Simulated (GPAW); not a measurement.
# Ru (P6_3/mmc) in GPAW: settings compared

Aim: see how the results for Ru move with the level of theory and the settings. Levels: BLYP, PBE. Tasks: relaxation of cell and atoms, single point.

All numbers are computed with GPAW 26.7.0; they aren't measurements. Logs are shortened: lines on timing, memory, paths and dates and some standing lists are left out, and cuts for length are marked. The log counts tension as positive stress, the text compression.

**1. Starting point**

Symmetry: P6_3/mmc, No. 194, hexagonal system. Conventional cell: a = 2.706 Å, b = 2.706 Å, c = 4.282 Å, α = 90.00°, β = 90.00°, γ = 120.00°. Around Ru (site symmetry -6m2) lie 12 Ru at 2.65 to 2.71 Å.

**2. Relaxation of cell and atoms, BLYP**

run.py

```python
from ase.filters import FrechetCellFilter
from ase.io import read, write
from ase.optimize import BFGS
from gpaw import GPAW, PW, setup_paths

setup_paths.insert(0, '.')

atoms = read('POSCAR')

calc = GPAW(mode=PW(600),
            xc='BLYP',
            kpts={'size': (11, 11, 6), 'gamma': True},
            occupations={'name': 'fermi-dirac', 'width': 0.05},
            nbands=29,
            convergence={'density': 1e-05, 'forces': 0.0001},
            eigensolver='davidson',
            maxiter=150,
            txt='gpaw.txt')
atoms.calc = calc
opt = BFGS(FrechetCellFilter(atoms), trajectory='relax.traj', logfile='-')
done = opt.run(fmax=0.02, steps=60)
calc.write('gs.gpw')
write('result.traj', atoms)
print('Converged:', done)
print('Cell:', atoms.cell.cellpar().round(4))
print('Volume:', round(atoms.get_volume(), 4))
print(atoms.get_scaled_positions().round(5))
```

POSCAR

```
Ru
1.0
    2.7058000000      0.0000000000      0.0000000000
   -1.3529000000      2.3432915376      0.0000000000
    0.0000000000      0.0000000000      4.2819000000
Ru
2
Direct
    0.6666666667      0.3333333333      0.7500000000
    0.3333333333      0.6666666667      0.2500000000
```

Potentials or basis: PAW data sets generated in the run's folder for this functional, pw.

Launch:

```bash
$ gpaw-setup -f BLYP Ru
$ OMP_NUM_THREADS=1 python run.py
```

gpaw.txt:

```text
__  _  _
 | _ |_)|_||  |
 |__||  | ||/\| - 26.7.0

Input parameters:
  mode=PW(ecut=600.0),
  convergence={'density': 1e-05, 'forces': 0.0001},
  eigensolver=Davidson(niter=2),
  kpts=MonkhorstPack(size=(11, 11, 6), gamma=True),
  maxiter=150,
  nbands=29,
  occupations=Occupations(name='fermi-dirac', width=0.05),
  xc=XC(name='BLYP')

Diagonalizing LCAO Hamiltonian
Converting LCAO to pw mode

          Ru

        Ru

Atoms  # Å, Bohr magnetons
|   | symbol |         x |        y |        z |    initial magnetic moments |
|---|--------|-----------|----------|----------|-----------------------------|
| 0 |     Ru |  1.352900 | 0.781097 | 3.211425 | ( 0.0000,  0.0000,  0.0000) |
| 1 |     Ru | -0.000000 | 1.562194 | 1.070475 | ( 0.0000,  0.0000,  0.0000) |

Unit cell  # Å
| periodic |         x |        y |        z |  lengths |     angles |
|----------|-----------|----------|----------|----------|------------|
|      yes |  2.705800 | 0.000000 | 0.000000 | 2.705800 |  90.000000 |
|      yes | -1.352900 | 2.343292 | 0.000000 | 2.705800 |  90.000000 |
|      yes |  0.000000 | 0.000000 | 4.281900 | 4.281900 | 120.000000 |

Number of symmetries: 12
Symmetry operations  # r_c * U_cc + t_c -> r_c
|    | kind |            matrix            |
|----|------|------------------------------|
|  0 |  σ   |  1, 1, 0,  0,-1, 0,  0, 0, 1 |
|  1 |  S6  |  1, 1, 0, -1, 0, 0,  0, 0,-1 |
|  2 |  E   |  1, 0, 0,  0, 1, 0,  0, 0, 1 |
|  3 |  C2  |  1, 0, 0, -1,-1, 0,  0, 0,-1 |
|  4 |  C2  |  0, 1, 0,  1, 0, 0,  0, 0,-1 |
|  5 |  C3  |  0, 1, 0, -1,-1, 0,  0, 0, 1 |
|  6 |  S6  |  0,-1, 0,  1, 1, 0,  0, 0,-1 |
|  7 |  σ   |  0,-1, 0, -1, 0, 0,  0, 0, 1 |
|  8 |  σ   | -1, 0, 0,  1, 1, 0,  0, 0, 1 |
|  9 |  i   | -1, 0, 0,  0,-1, 0,  0, 0,-1 |
| 10 |  C3  | -1,-1, 0,  1, 0, 0,  0, 0, 1 |
| 11 |  C2  | -1,-1, 0,  0, 1, 0,  0, 0,-1 |

BZ-sampling:
  Number of BZ points: 726
  Number of IBZ points: 84

  Monkhorst-Pack size: [11, 11, 6]
  Monkhorst-Pack shift: [0.0, 0.0, 0.08333333333333333]

K-points  # in reciprocal-cell coordinates
|     |                                coordinates |     weight |
|-----|--------------------------------------------|------------|
|   0 | (  0.00000000,   0.00000000,   0.00000000) | 0.00137741 |
|   1 | (  0.00000000,   0.00000000,   0.16666667) | 0.00275482 |
|   2 | (  0.00000000,   0.00000000,   0.33333333) | 0.00275482 |
|   3 | (  0.00000000,   0.00000000,   0.50000000) | 0.00137741 |
|   4 | (  0.09090909,   0.00000000,  -0.33333333) | 0.00826446 |
|   5 | (  0.09090909,   0.00000000,  -0.16666667) | 0.00826446 |
|   6 | (  0.09090909,   0.00000000,   0.00000000) | 0.00826446 |
|   7 | (  0.09090909,   0.00000000,   0.16666667) | 0.00826446 |
|   8 | (  0.09090909,   0.00000000,   0.33333333) | 0.00826446 |
|   9 | (  0.09090909,   0.00000000,   0.50000000) | 0.00826446 |
| ... |                                            |            |
|  83 | (  0.45454545,   0.45454545,   0.50000000) | 0.00826446 |

Plane wave coefficients: 935
Cutoff: 600.0 eV
[... 54 lines left out ...]
density mixing:
  MSR1-Mixer
  Pratt-step length: 0.05
  Maximum mixing coefficient: 0.75
  Old densities: 10
  SVD Regularization: 0.005
  Good broyden scale: 1.0
  Trust region scale: 1.0
  Backstep threshold: 4.0
  History deletion threshold: 6.0
  Fourier metric: weight=20.0, sigma=0.015

occupation numbers:
  Fermi-Dirac:
    width: 0.0500  # eV

poisson solver:
  ecut: 4800.0  # eV

xc functional:
  name: BLYP with 2 nearest neighbor stencil

convergence criteria:
- Maximum integral of absolute [dens]ity change: 1e-05 electrons / valence electron
- Maximum change in the atomic [forces] across last 2 cycles: 0.0001 eV/Ang OR
Maximum error relative to the maximum force is below inf
- Maximum [total energy] change in last 3 cyles: 0.0005 eV / valence electron
- Maximum integral of absolute [eigenst]ate change: 4e-08 eV^2 / valence electron
maximum number of iterations: 150

SCF iterations
|iter     | |      energy | eigst |  dens |force |
|---------|-|-------------|-------|-------|------|
|iter:   1| |  -17.640912 | +0.15 |       |      |
|iter:   2| |  -17.392415 | -1.99 | -1.15 |      |
|iter:   3| |  -16.410385 | -1.49 | -1.19 |      |
|iter:   4| |  -16.339202 | -3.03 | -1.82 |      |
|iter:   5| |  -16.334234 | -3.52 | -2.32 |      |
|iter:   6| |  -16.334303c| -4.81 | -3.36 |      |
|iter:   7| |  -16.334316c| -6.19 | -3.79 |      |
|iter:   8| |  -16.334317c| -7.53c| -4.59 |      |
|iter:   9| |  -16.334317c| -9.18c| -5.31c|      |
|iter:  10| |  -16.334317c|-10.24c| -5.65c|-3.31 |
|iter:  11| |  -16.334317c|-11.48c| -6.23c|-4.67c|

Converged in 11 steps
Energy contributions relative to reference atoms: (reference = -246520.391568)

Energy contributions:
  Kinetic:           8.477236
  Coulomb:         -13.740159
  Zero:             -0.531301
  External:          0.000000
  Xc:              -10.531724
  Entropy:          -0.016738
  Spinorbit:         0.000000
  ----------------------------
  Free energy:     -16.342686
  Extrapolated:    -16.334317

dipole moment: (0.000000, 0.000000, 0.000001)  # |e|*Ang

Fermi level: 13.880
Eigenvalues  # (at kpt = [0.000, 0.000, 0.000])
| band index |      eig [eV] | occ [0-2] |
|------------|---------------|-----------|
|          0 |       -59.133 |     2.000 |
|        ... |               |           |
|          9 |         7.875 |     2.000 |
|         10 |        11.361 |     2.000 |
|         11 |        11.361 |     2.000 |
|         12 |        11.527 |     2.000 |
|         13 |        12.024 |     2.000 |
|         14 |        12.024 |     2.000 |
[... 8 lines left out ...]
|         23 |        32.733 |     0.000 |
|         24 |        37.337 |     0.000 |
|        ... |               |           |
|         28 |        39.397 |     0.000 |
[... 626 lines left out ...]
Fermi level: 12.869
Eigenvalues  # (at kpt = [0.000, 0.000, 0.000])
| band index |      eig [eV] | occ [0-2] |
|------------|---------------|-----------|
|          0 |       -60.037 |     2.000 |
|        ... |               |           |
|          9 |         7.272 |     2.000 |
|         10 |        10.554 |     2.000 |
|         11 |        10.554 |     2.000 |
|         12 |        10.715 |     2.000 |
|         13 |        11.162 |     2.000 |
|         14 |        11.162 |     2.000 |
[... 8 lines left out ...]
|         23 |        31.503 |     0.000 |
|         24 |        35.440 |     0.000 |
|        ... |               |           |
|         28 |        37.902 |     0.000 |

No gap
No difference between direct/indirect transitions

Stress tensor  # eV/Ang^3
|         x |         y |        z |
|-----------|-----------|----------|
| -0.001375 | -0.000000 | 0.000000 |
| -0.000000 | -0.001375 | 0.000000 |
|  0.000000 |  0.000000 | 0.002712 |

Forces  # eV/Ang
|        x |        y |        z |
|----------|----------|----------|
|  0.00000 | -0.00000 |  0.00004 |  # Ru   0
| -0.00000 |  0.00000 | -0.00004 |  # Ru   1

Interpolating wave functions to new cell

          Ru

        Ru

Atoms  # Å, Bohr magnetons
|   | symbol |         x |        y |        z |    initial magnetic moments |
|---|--------|-----------|----------|----------|-----------------------------|
| 0 |     Ru |  1.379196 | 0.796279 | 3.266638 | ( 0.0000,  0.0000,  0.0000) |
| 1 |     Ru | -0.000000 | 1.592558 | 1.088877 | ( 0.0000,  0.0000,  0.0000) |

Unit cell  # Å
| periodic |         x |         y |         z |  lengths |     angles |
|----------|-----------|-----------|-----------|----------|------------|
|      yes |  2.758392 |  0.000000 | -0.000000 | 2.758392 |  90.000000 |
|      yes | -1.379196 |  2.388838 | -0.000000 | 2.758392 |  90.000000 |
|      yes | -0.000000 | -0.000000 |  4.355516 | 4.355516 | 120.000000 |

Number of symmetries: 12
Symmetry operations  # r_c * U_cc + t_c -> r_c
|    | kind |            matrix            |
|----|------|------------------------------|
|  0 |  σ   |  1, 1, 0,  0,-1, 0,  0, 0, 1 |
|  1 |  S6  |  1, 1, 0, -1, 0, 0,  0, 0,-1 |
|  2 |  E   |  1, 0, 0,  0, 1, 0,  0, 0, 1 |
|  3 |  C2  |  1, 0, 0, -1,-1, 0,  0, 0,-1 |
|  4 |  C2  |  0, 1, 0,  1, 0, 0,  0, 0,-1 |
|  5 |  C3  |  0, 1, 0, -1,-1, 0,  0, 0, 1 |
|  6 |  S6  |  0,-1, 0,  1, 1, 0,  0, 0,-1 |
|  7 |  σ   |  0,-1, 0, -1, 0, 0,  0, 0, 1 |
|  8 |  σ   | -1, 0, 0,  1, 1, 0,  0, 0, 1 |
|  9 |  i   | -1, 0, 0,  0,-1, 0,  0, 0,-1 |
| 10 |  C3  | -1,-1, 0,  1, 0, 0,  0, 0, 1 |
| 11 |  C2  | -1,-1, 0,  0, 1, 0,  0, 0,-1 |
[... 296 lines left out ...]
density mixing:
  MSR1-Mixer
  Pratt-step length: 0.05
  Maximum mixing coefficient: 0.75
  Old densities: 10
  SVD Regularization: 0.005
  Good broyden scale: 1.0
  Trust region scale: 1.0
  Backstep threshold: 4.0
  History deletion threshold: 6.0
  Fourier metric: weight=20.0, sigma=0.015

occupation numbers:
  Fermi-Dirac:
    width: 0.0500  # eV

poisson solver:
  ecut: 4800.0  # eV

xc functional:
  name: BLYP with 2 nearest neighbor stencil

convergence criteria:
- Maximum integral of absolute [dens]ity change: 1e-05 electrons / valence electron
- Maximum change in the atomic [forces] across last 2 cycles: 0.0001 eV/Ang OR
Maximum error relative to the maximum force is below inf
- Maximum [total energy] change in last 3 cyles: 0.0005 eV / valence electron
- Maximum integral of absolute [eigenst]ate change: 4e-08 eV^2 / valence electron
maximum number of iterations: 150

SCF iterations
|iter     | |      energy | eigst |  dens |force |
|---------|-|-------------|-------|-------|------|
|iter:   1| |  -16.414000 |       |       |      |
|iter:   2| |  -16.413999 | -5.48 | -3.42 |      |
|iter:   3| |  -16.413973c| -6.21 | -3.44 |      |
|iter:   4| |  -16.413973c| -7.45c| -3.98 |      |
|iter:   5| |  -16.413973c| -9.10c| -4.77 |      |
|iter:   6| |  -16.413973c|-10.06c| -5.42c|      |
|iter:   7| |  -16.413973c|-10.98c| -5.94c|-4.34c|

Converged in 7 steps
Energy contributions relative to reference atoms: (reference = -246520.391568)

Energy contributions:
  Kinetic:          -2.712778
  Coulomb:          -4.485002
  Zero:             -0.480746
  External:          0.000000
  Xc:               -8.726419
  Entropy:          -0.018058
  Spinorbit:         0.000000
  ----------------------------
  Free energy:     -16.423002
  Extrapolated:    -16.413973

dipole moment: (0.000000, 0.000000, 0.000001)  # |e|*Ang

Fermi level: 12.863
Eigenvalues  # (at kpt = [0.000, 0.000, 0.000])
| band index |      eig [eV] | occ [0-2] |
|------------|---------------|-----------|
|          0 |       -60.043 |     2.000 |
|        ... |               |           |
|          9 |         7.267 |     2.000 |
|         10 |        10.546 |     2.000 |
|         11 |        10.546 |     2.000 |
|         12 |        10.723 |     2.000 |
|         13 |        11.157 |     2.000 |
|         14 |        11.157 |     2.000 |
[... 8 lines left out ...]
|         23 |        31.499 |     0.000 |
|         24 |        35.407 |     0.000 |
|        ... |               |           |
|         28 |        37.887 |     0.000 |

No gap
No difference between direct/indirect transitions

Stress tensor  # eV/Ang^3
|        x |        y |        z |
|----------|----------|----------|
| 0.000366 | 0.000000 | 0.000000 |
| 0.000000 | 0.000366 | 0.000000 |
| 0.000000 | 0.000000 | 0.000853 |

Forces  # eV/Ang
|        x |        y |        z |
|----------|----------|----------|
|  0.00000 |  0.00000 | -0.00004 |  # Ru   0
| -0.00000 | -0.00000 |  0.00004 |  # Ru   1

# Writing to gs.gpw (mode='')
```

It took 2.3 min on 1 thread of Arm Neoverse V2, shared host; peak memory 0.27 GiB.

Results:

```
Free energy                            : -16.4230 eV
Relaxed volume                         : 14.35 Å³/atom
Relaxed cell                           : a = 2.759 Å, b = 2.759 Å, c = 4.353 Å, α = 90.00°, β = 90.00°, γ = 120.00°
Space group after relaxing (to 0.05 Å) : P6_3/mmc (No. 194)
Energy gained by relaxing              : 39.8 meV/atom
Ionic steps                            : 6
Pressure after relaxing                : -0.1 GPa
Band gap on the k mesh                 : none (metal or under the smearing width)
```

Step by step:
| step | energy change (eV) | largest force (eV/Å) | pressure (GPa) | volume (Å³) |
| --- | --- | --- | --- | --- |
| 1 | 0.0000 | 0.0000 | 16.81 | 27.15 |
| 2 | -0.0633 | 0.0000 | 6.96 | 27.99 |
| 3 | -0.0793 | 0.0000 | 0.49 | 28.64 |
| 4 | -0.0796 | 0.0000 | 0.00 | 28.69 |
| 5 | -0.0796 | 0.0000 | -0.10 | 28.70 |
| 6 | -0.0797 | 0.0000 | -0.08 | 28.70 |

Final structure:
```yaml
crystal:
  lattice:
    - [2.75935, 0.00000, 0.00000]
    - [-1.37968, 2.38967, 0.00000]
    - [0.00000, 0.00000, 4.35253]
  atoms:
    - { symbol: Ru, position: [0.66667, 0.33333, 0.75000] }
    - { symbol: Ru, position: [0.33333, 0.66667, 0.25000] }
```

Caveat: the real-space grid changes only in steps as the cell moves. BLYP gives volumes clearly too large for solids.

**3. Single point, PBE**

run.py

```python
from ase.dft.bandgap import bandgap
from ase.io import read, write
from ase.units import Bohr, GPa
from gpaw import GPAW, PW
from gpaw.elf import elf_from_dft_calculation

atoms = read('POSCAR')

calc = GPAW(mode=PW(600),
            xc='PBE',
            kpts={'size': (11, 11, 6), 'gamma': True},
            occupations={'name': 'methfessel-paxton', 'order': 0, 'width': 0.012},
            nbands=29,
            convergence={'density': 1e-05, 'energy': 1e-05},
            maxiter=150,
            txt='gpaw.txt')
atoms.calc = calc
energy = atoms.get_potential_energy()
forces = atoms.get_forces()
stress = atoms.get_stress()
calc.write('gs.gpw')
write('result.traj', atoms)
print(f'Energy: {energy:.6f} eV')
print('Forces (eV/A):')
print(forces.round(4))
print('Stress (GPa):', (stress / GPa).round(3))
print('Fermi level:', round(calc.get_fermi_level(), 4), 'eV')
print(f'Gap: {bandgap(calc)[0]:.4f} eV, direct: {bandgap(calc, direct=True)[0]:.4f} eV')

# fields on the real-space grid
write('density.cube', atoms, data=calc.get_pseudo_density() * Bohr**3)
write('potential.cube', atoms, data=calc.get_electrostatic_potential())
write('elf.cube', atoms, data=elf_from_dft_calculation(calc).data)
```

POSCAR is that of step 2.

Potentials or basis: GPAW PAW data sets (gpaw-data 1.2.1), pw.

Launch:

```bash
$ OMP_NUM_THREADS=1 python run.py
```

gpaw.txt:

```text
__  _  _
 | _ |_)|_||  |
 |__||  | ||/\| - 26.7.0

Input parameters:
  mode=PW(ecut=600.0),
  convergence={'density': 1e-05, 'energy': 1e-05},
  kpts=MonkhorstPack(size=(11, 11, 6), gamma=True),
  maxiter=150,
  nbands=29,
  occupations=Occupations(name='methfessel-paxton', order=0, width=0.012),
  xc=XC(name='PBE')

Diagonalizing LCAO Hamiltonian
Converting LCAO to pw mode

          Ru

        Ru

Atoms  # Å, Bohr magnetons
|   | symbol |         x |        y |        z |    initial magnetic moments |
|---|--------|-----------|----------|----------|-----------------------------|
| 0 |     Ru |  1.352900 | 0.781097 | 3.211425 | ( 0.0000,  0.0000,  0.0000) |
| 1 |     Ru | -0.000000 | 1.562194 | 1.070475 | ( 0.0000,  0.0000,  0.0000) |

Unit cell  # Å
| periodic |         x |        y |        z |  lengths |     angles |
|----------|-----------|----------|----------|----------|------------|
|      yes |  2.705800 | 0.000000 | 0.000000 | 2.705800 |  90.000000 |
|      yes | -1.352900 | 2.343292 | 0.000000 | 2.705800 |  90.000000 |
|      yes |  0.000000 | 0.000000 | 4.281900 | 4.281900 | 120.000000 |
[... 141 lines left out ...]

Energy contributions:
  Kinetic:          -5.003112
  Coulomb:          -2.288678
  Zero:             -0.350067
  External:          0.000000
  Xc:              -11.278924
  Entropy:          -0.000534
  Spinorbit:         0.000000
  ----------------------------
  Free energy:     -18.921315
  Extrapolated:    -18.921048

dipole moment: (0.000000, 0.000000, 0.000001)  # |e|*Ang

Fermi level: 13.383
Eigenvalues  # (at kpt = [0.000, 0.000, 0.000])
| band index |      eig [eV] | occ [0-2] |
|------------|---------------|-----------|
|          0 |       -59.684 |     2.000 |
|        ... |               |           |
|          9 |         7.290 |     2.000 |
|         10 |        10.854 |     2.000 |
|         11 |        10.854 |     2.000 |
|         12 |        11.027 |     2.000 |
|         13 |        11.530 |     2.000 |
|         14 |        11.530 |     2.000 |
[... 8 lines left out ...]
|         23 |        31.980 |     0.000 |
|         24 |        36.802 |     0.000 |
|        ... |               |           |
|         28 |        38.481 |     0.000 |

No gap
No difference between direct/indirect transitions

Forces  # eV/Ang
|        x |        y |        z |
|----------|----------|----------|
| -0.00000 |  0.00000 | -0.00025 |  # Ru   0
|  0.00000 | -0.00000 |  0.00025 |  # Ru   1

Stress tensor  # eV/Ang^3
|         x |         y |         z |
|-----------|-----------|-----------|
| -0.021372 | -0.000000 |  0.000000 |
| -0.000000 | -0.021372 | -0.000000 |
|  0.000000 | -0.000000 | -0.024067 |

# Writing to gs.gpw (mode='')
```

Wall time 28 s (1 thread of Arm Neoverse V2, shared host); peak memory 0.18 GiB.

What came out:

| Quantity | Value |
| --- | --- |
| Free energy | -18.9213 eV |
| Pressure | 3.6 GPa |
| Band gap on the k mesh | none (metal or under the smearing width) |

Stress tensor (GPa, compression positive):
```
3.42 0.00 0.00
0.00 3.42 0.00
0.00 0.00 3.86
```
